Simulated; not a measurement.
Te2AuCl: input and output

The input, for the program (plane waves, PAW):

```yaml
crystal:
  lattice:
    - [4.001344, 0.0, 0.0]
    - [2.000672, -5.905964, 0.0]
    - [0.0, 0.0, -8.732287]
  atoms:
    - { symbol: Te, position: [0.61077, 0.77846, 0.94839] }
    - { symbol: Te, position: [0.38923, 0.22154, 0.44839] }
    - { symbol: Te, position: [0.38923, 0.22154, 0.05161] }
    - { symbol: Te, position: [0.61077, 0.77846, 0.55161] }
    - { symbol: Au, position: [0.08659, 0.82682, 0.75] }
    - { symbol: Au, position: [0.91341, 0.17318, 0.25] }
    - { symbol: Cl, position: [0.8391, 0.3218, 0.75] }
    - { symbol: Cl, position: [0.1609, 0.6782, 0.25] }
  symmetry: { tolerance: 0.0003 }
kpoints:
  mp_grid: { grid: [9, 9, 4], shift: [0, 0, 0] }
  band_path:
    path:
      - [0.0, 0.0, 0.0]
      - [0.0, -0.5, 0.0]
      - [0.44262269, -0.27868866, 0.0]
      - [0.55737731, 0.27868866, 0.0]
      - [0.0, 0.0, 0.0]
      - [0.0, 0.0, -0.5]
      - [0.55737731, 0.27868866, -0.5]
      - [0.44262269, -0.27868866, -0.5]
      - [0.0, -0.5, -0.5]
      - [0.0, -0.5, 0.0]
      - [0.0, 0.0, 0.0]
    npoints: 6
magnetization:
  spin_polarized: false
scf:
  occupations: { method: fermi_dirac }
  lower_state_search: "off"
  max_iter: 200
hamiltonian:
  pseudopotentials: { kind: paw }
  xc: pbe
basis:
  ecutwfc: 420
  fft_grid_basis: typed
output:
  forces: true
  stress: true
  eigenvalues: true
  bader: true
  populations: true
  elf: true
  write_potential: true
  volumetric_format: npy
  dos:
    e_range: [-12, 8]
    de: 0.05
    projected: { site_lists: { Au: [Au], Cl: [Cl], Te: [Te] } }
checkpoint:
  read: saved_state
```

The run starts from an earlier solution of this cell. 

Output (shortened):

```
Pseudopotentials: kind: paw
Pseudopotential: Te, paw, valence charge 16, recommended cutoff 420 eV (normal), Te.paw
Pseudopotential: Au, paw, valence charge 19, recommended cutoff 420 eV (normal), Au.paw
Pseudopotential: Cl, paw, valence charge 7, recommended cutoff 420 eV (normal), Cl.paw
Functional definition: PBE
  exchange = pbe_x(kappa = kappa, mu = beta*pi^2/3)
  correlation = pbe_c(beta = beta)
Crystal: 8 atoms, lattice volume = 206.360 Å³
Basis set: ecut = 420 eV, 4045 PW (Γ), exchange–correlation on 54×90×120 points (8 copies of the dense FFT grid, shifted against one another)
Bands: 70, of which v1, the nominal top of the filled ones, is band 58 counted from 1 (57 counted from 0)
Symmetry: 8 space group operations
Space group: Cmcm (ITA 63), of the structure as read, at distance tolerance 1.8e-3 Å
k-points: 75 of 324
Initial density: read from a saved state, or passed on in memory by an earlier SCF of this step, an earlier step, the calling program or the single point that the run made first
Functional: x = pbe(κ = 0.804, μ = 0.2195), c = pbe(β = 0.0667)
SCF iter   1: F=—  Δρ=6.31e-4  dr2=7.44e-4
SCF iter   2: F=—  Δρ=3.24e-4  dr2=1.92e-4
SCF iter   3: F=—  Δρ=1.08e-4  dr2=3.62e-5
SCF iter   4: F=—  Δρ=3.29e-5  dr2=4.96e-6
SCF iter   5: F=—  Δρ=8.99e-6  dr2=5.05e-7
SCF iter   6: F=-56379.3752 eV  Δρ=3.74e-6  dr2=6.51e-8
Free energy (F): -56379.3752 eV
Harris-Foulkes:  -56379.3752 eV  (|F-HF|=2.30e-8)
Internal energy: -56379.3530 eV  (E = F + TS)
E sigma→0 (E₀):  -56379.3641 eV
Entropy (-TS):   -0.0222 eV (-2.781 meV/atom)
Fermi energy:    10.3263 eV
--- Per-component energies (eV) ---
  E_band       = -1766.3103
  E_kinetic    = 2255.9741
  E_local      = -11376.5881  (includes V_loc(G=0)·N_el)
  E_nonlocal   = -1038.9503
  E_hartree    = 5920.0100
  E_xc         = -1169.0715
  E_vxc        = -1213.1362  (∫ρ·V_xc dr)
  E_paw        = -39379.1882  (= ΣΔE_a)
  E_vpaw       = -2233.6394  (= ΣTr[D̂ρ^β])
  E_aug_tail   = 0.0023  (compensation charges beyond the density's cutoff)
  E_ewald      = -11591.5412
  E_smearing   = -0.0222  (= −TS)
--- Stress (GPa, compression-positive) ---
        5.8705       0.0000       0.0000
        0.0000       4.1995       0.0000
        0.0000       0.0000       4.7976
  P = ⅓ Tr σ = 4.9559 GPa (49.559 kbar)
--- Bader charges: 8 sites ---
  site symbol  charge [e]  shift [e]
     0     Te      0.4142     0.0004
     1     Te      0.4142     0.0004
     2     Te      0.4143     0.0004
     3     Te      0.4142     0.0004
     4     Au     -0.2041     0.0007
     5     Au     -0.2041     0.0007
     6     Cl     -0.6244     0.0000
     7     Cl     -0.6244     0.0000
```

Origin: a database entry at a rescaled volume.

Timing: the run behind this (8 atoms in its input) needed 2.3 min of wall time on one thread (processor not recorded). The program was a development build.
